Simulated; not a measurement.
Polymorphs of MoF6

Theory: DFT PBE, scalar-relativistic, plane waves, PAW. Settings: cutoff 420 eV, Γ-centred meshes spaced at most about 0.3 Å⁻¹, and about 0.25 Å⁻¹ or finer for metals (2π included), Gaussian smearing. Spin is collinear in cells that carry moments; the others ran without spin or lost their moments.

Formation energies are uncorrected and refer to the elements' standard structures at the same level (F₂ as a molecule).

Temperature and zero-point effects are left out. Larger cells and other orderings weren't all tried, so the list isn't exhaustive. Weakly bound directions are ill-defined at this level, which has no dispersion term (Pnma, Im-3m, Cmmm, P-6m2, P4/mmm and others), and this can change margins and order among such cells. Kohn–Sham gaps at this level usually fall short of measured ones. The zero gap of Fm-3m may come from the functional, which often closes small gaps. The magnetic state reached may not be the lowest.

Invented guesses and database cells were relaxed alike, and ends that match in structure, energy and magnetic state were merged. ΔE counts from the first row. Coordination counts F atoms around Mo (those within 1.25 times the shortest such distance or 1.15 times the sum of covalent radii; the shortest distance is added where it is long for a bond). The ends were matched against large subsets of the Crystallography Open Database and the Materials Project, so a missing match doesn't prove that a structure is unreported.

```tsv
#	reached from	type and space group	atoms	Å³/atom	coordination	ΔE (meV/atom)	gap on mesh (eV)	moments	in databases
1	a Materials Project cell	Pnma (No. 62)	28	19.1	Mo 6	0	4.19	none	Materials Project, matches COD
2	a Materials Project cell	Im-3m (No. 229)	7	22.4	Mo 6	5	4.26	none	Materials Project
3	random cell	Cmmm (No. 65)	7	17.0	Mo 4	1034	0.00	parallel, 1.0 μB	no match
4	random cell	P-6m2 (No. 187)	7	17.6	Mo 2	1484	0.15	parallel, 1.0 μB	no match
5	Zn6Mo type (Fm-3m)	Fm-3m (No. 225)	7	9.6	Mo 12	1646	0.00	parallel, 0.9 μB, with smaller opposite ones on F	no match
6	random cell	P4/mmm (No. 123)	7	21.8	Mo 8 from 2.5 Å	2501	0.00	parallel, 2.7 μB, with smaller opposite ones on F	no match
7	CaB6 type (Pm-3m)	Pm-3m (No. 221)	7	19.6	Mo 24 from 3.7 Å	3127	0.00	parallel, 4.4 μB	no match
```

The lowest: Space group Pnma (No. 62), orthorhombic, a = 10.390 Å, b = 9.426 Å, c = 5.455 Å. Around Mo lie 6 F at 1.84–1.85 Å; F on a site of symmetry m has 1 Mo at 1.84 Å; F on a site of symmetry 1 is surrounded by 1 Mo at 1.84 Å; F on a second site of symmetry m has 1 Mo at 1.85 Å; F on a second site of symmetry 1 is surrounded by 1 Mo at 1.84 Å. Its energy over the elements is −2.534 eV/atom. It is a structure that the Crystallography Open Database (COD) lists.

```cif
data_structure
_symmetry_space_group_name_H-M 'P 1'
_symmetry_Int_Tables_number 1
_cell_length_a 10.3895
_cell_length_b 9.4256
_cell_length_c 5.4551
_cell_angle_alpha 90.000
_cell_angle_beta 90.000
_cell_angle_gamma 90.000
_cell_volume 534.21
loop_
_atom_site_label
_atom_site_type_symbol
_atom_site_fract_x
_atom_site_fract_y
_atom_site_fract_z
_atom_site_occupancy
Mo1 Mo 0.86608 0.25000 0.06988 1
Mo2 Mo 0.63392 0.75000 0.56988 1
Mo3 Mo 0.13392 0.75000 0.93012 1
Mo4 Mo 0.36607 0.25000 0.43012 1
F1 F 0.02791 0.75000 0.20132 1
F2 F 0.73442 0.88850 0.42717 1
F3 F 0.23442 0.61150 0.07283 1
F4 F 0.52791 0.75000 0.29868 1
F5 F 0.24031 0.75000 0.65906 1
F6 F 0.76558 0.38850 0.92717 1
F7 F 0.25969 0.25000 0.15906 1
F8 F 0.73442 0.61150 0.42717 1
F9 F 0.74031 0.75000 0.84094 1
F10 F 0.46683 0.11188 0.28676 1
F11 F 0.26558 0.38850 0.57283 1
F12 F 0.53317 0.88812 0.71324 1
F13 F 0.75969 0.25000 0.34094 1
F14 F 0.23442 0.88850 0.07283 1
F15 F 0.46683 0.38812 0.28676 1
F16 F 0.96683 0.11188 0.21324 1
F17 F 0.47209 0.25000 0.70132 1
F18 F 0.97209 0.25000 0.79868 1
F19 F 0.76558 0.11149 0.92717 1
F20 F 0.96683 0.38812 0.21324 1
F21 F 0.03317 0.61188 0.78676 1
F22 F 0.03317 0.88812 0.78676 1
F23 F 0.53317 0.61188 0.71324 1
F24 F 0.26558 0.11149 0.57283 1
```

The second: Space group Im-3m (No. 229), cubic, a = 6.795 Å. Mo has 6 F at 1.84 Å; F is surrounded by 1 Mo at 1.84 Å. Counting F atoms around Mo, the first and the second both have Mo 6. Cells relaxed within their symmetry can be saddle points.

```cif
data_structure
_symmetry_space_group_name_H-M 'Im-3m'
_symmetry_Int_Tables_number 229
_cell_length_a 6.7949
_cell_length_b 6.7949
_cell_length_c 6.7949
_cell_angle_alpha 90.000
_cell_angle_beta 90.000
_cell_angle_gamma 90.000
_cell_volume 313.73
loop_
_atom_site_label
_atom_site_type_symbol
_atom_site_symmetry_multiplicity
_atom_site_Wyckoff_symbol
_atom_site_fract_x
_atom_site_fract_y
_atom_site_fract_z
_atom_site_occupancy
Mo1 Mo 2 a 0.00000 0.00000 0.00000 1
F1 F 12 e 0.00000 0.00000 0.72855 1
```

Some candidate types were left out of the draw beforehand, so a known form may be missing.
